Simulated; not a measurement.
## Why doesn't this TiS calculation finish?

We look at TiS: a measured crystal structure (space group P6_3/mmc), with 4 atoms per cell. The computed pressure is over 10 GPa in size, so the cell is far from the computed equilibrium volume (the chosen U may not suit it). Source: COD entry 9008918, which need not be the ambient phase.

Method: DFT, PBE+U, PAW, plane waves, scalar-relativistic (development build ahead of 0.2.0).

```yaml
crystal:
  lattice:
    - [3.29999834, 0.0, 0.0]
    - [-1.64999917, 2.8578824, 0.0]
    - [0.0, 0.0, 6.44]
  atoms:
    - { symbol: Ti, position: [0.0, 0.0, 0.0], spin: 1.0 }
    - { symbol: Ti, position: [0.0, 0.0, 0.5], spin: -1.0 }
    - { symbol: S, position: [0.33333333, 0.66666667, 0.25] }
    - { symbol: S, position: [0.66666667, 0.33333333, 0.75] }
magnetization:
  spin_polarized: true
hamiltonian:
  xc: pbe
  pseudopotentials: { kind: paw }
  hubbard: { sites: [{ species: Ti, l: d, u_eff: 3.0 }] }
basis:
  ecutwfc: 420
kpoints:
  mp_grid: { grid: [7, 7, 3] }
scf:
  occupations: { method: fermi_dirac, width: 0.03 }
  lower_state_search: "off"
  max_iter: 10
output:
  forces: true
  stress: true
```

The starting density is a sum of atomic densities.

A static U favours moments and orbital order; the result depends on U and need not be the measured state. Only one magnetic start was run, with no search, so the state need not be the lowest.

The run was started with:
```sh
dft run input.yaml --threads 2 --pin off --max-ram 5120MiB --backend cpu --events-out ev --progress --plain --runs-dir out
```

It took 2.8 s on 2 threads of Arm Neoverse V1, on a shared host, peak memory 0.35 GiB.

```
iteration  Harris–Foulkes energy + 6803 (eV)  largest residual (eV)  M (μB)  absolute moment (μB)
        1                             0.4600               5.26e-01    0.00                  1.71
        2                             0.2190               2.43e-01    0.00                  1.68
        3                             0.0947               7.16e-02    0.00                  1.63
        4                             0.0073               3.23e-02    0.00                  1.67
        5                            -0.0553               2.49e-03    0.00                  1.71
        6                            -0.0879               2.14e-03    0.00                  1.75
        7                            -0.1088               1.65e-03    0.00                  1.83
        8                            -0.1272               3.08e-03    0.00                  1.93
        9                            -0.1462               6.20e-03    0.00                  2.05
       10                            -0.1713               2.21e-02    0.00                  2.17
```

The run ends with: did not converge after 10 iterations: onsite_residual = 4.50e-2 (threshold 1.00e-7), under the density mixer `msr1`, which `scf.mixing.algorithm: auto` chose by the deck's other keys (type `scf.mixing.algorithm: msr1` to keep it) [...]

Task: What is going wrong, and which changes make it converge?

Result: The run is cut off after 10 iterations, too early to settle (residual 5.3e-01 eV at the start, 2.2e-02 eV at the end). The test that isn't met at the end is that of the on-site occupations (PAW one-centre and Hubbard) (residual 4.50e-2 eV). The setting at fault is “iteration limit 10”: with the default settings (MSR1 mixing, preconditioner Kerker) the same cell converges in 29 iterations, antiferromagnetic, site moments Ti1 1.20, Ti2 -1.20 μB, total 0.00 μB per cell, no gap on the k-mesh. The iteration limit is simply too low.
